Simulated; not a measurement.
**Volume and stiffness along a series: compounds of Al in the caesium chloride structure**

PBEsol equations of state with the program, all-electron LAPW, scalar-relativistic (Γ-centred k meshes with a spacing near 0.25 Å⁻¹, Fermi-Dirac smearing of 0.05 eV, no spin polarisation, no spin-orbit coupling), all in space group Pm-3m. V0 and B0 come from Birch-Murnaghan fits. Such meshes aren't converged for metals. The cells needn't be the stable forms at room conditions.

```csv
crystal,V0 (Å³/atom),B0 (GPa)
CuAl,12.93,126.7
RhAl,13.12,212.2
RuAl,13.18,219.4
IrAl,13.34,245.8
PtAl,14.33,201.8
TiAl,15.73,118.2
```

Problem. How does the stiffness follow the volume along this series?

Solution. From CuAl to TiAl the volume grows from 12.93 to 15.73 Å³ an atom, and the modulus runs between 118.2 (TiAl) and 245.8 GPa (IrAl). No single power law of the volume describes them well (best exponent -1.96, root mean square miss 23 %, CuAl lying 38 % below it): volume alone doesn't fix the stiffness.

Wall time of the runs with 2 atoms in the input: PBEsol single point, 4.3 s; PBEsol equation of state (6 runs), 34 to 70 s each. They ran on one thread of Arm Neoverse V1 or Arm Neoverse V2. Each time covers all that its run computed. The hosts were shared, and the program was a development build.
